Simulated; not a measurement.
Starting structure of a cell relaxation (symmetry kept):

```
Rb Nb O
1.0
     3.84702    0.00000    0.00000
     0.00000    3.84702    0.00000
     0.00000    0.00000    5.74418
Rb Nb O
1 1 3
Direct
  0.00000 0.00000 0.06967
  0.50000 0.50000 0.55559
  0.50000 0.50000 0.86703
  0.50000 0.00000 0.46605
  0.00000 0.50000 0.46605
```

Computed with DFT PBE, scalar-relativistic, plane waves, PAW.

Cutoff 420 eV; k points 8×8×6 on the computed 5-atom cell (Γ-centred); Gaussian smearing, width 0.02 eV; no spin polarisation.

Question: What does it relax to?

Answer: The volume is unchanged to within 0.01 Å³/atom to 17.00 Å³/atom, and the energy changes by under 0.1 meV/atom. Final structure:
```cif
data_structure
_symmetry_space_group_name_H-M 'P4mm'
_symmetry_Int_Tables_number 99
_cell_length_a 3.8470
_cell_length_b 3.8470
_cell_length_c 5.7442
_cell_angle_alpha 90.000
_cell_angle_beta 90.000
_cell_angle_gamma 90.000
_cell_volume 85.01
loop_
_atom_site_label
_atom_site_type_symbol
_atom_site_symmetry_multiplicity
_atom_site_Wyckoff_symbol
_atom_site_fract_x
_atom_site_fract_y
_atom_site_fract_z
_atom_site_occupancy
Rb1 Rb 1 a 0.00000 0.00000 0.06967 1
Nb1 Nb 1 b 0.50000 0.50000 0.55559 1
O1 O 1 b 0.50000 0.50000 0.86703 1
O2 O 2 c 0.50000 0.00000 0.46605 1
```

Cost: 1 run of about 0.43 core-minutes, on Arm Neoverse V2 (shared hosts).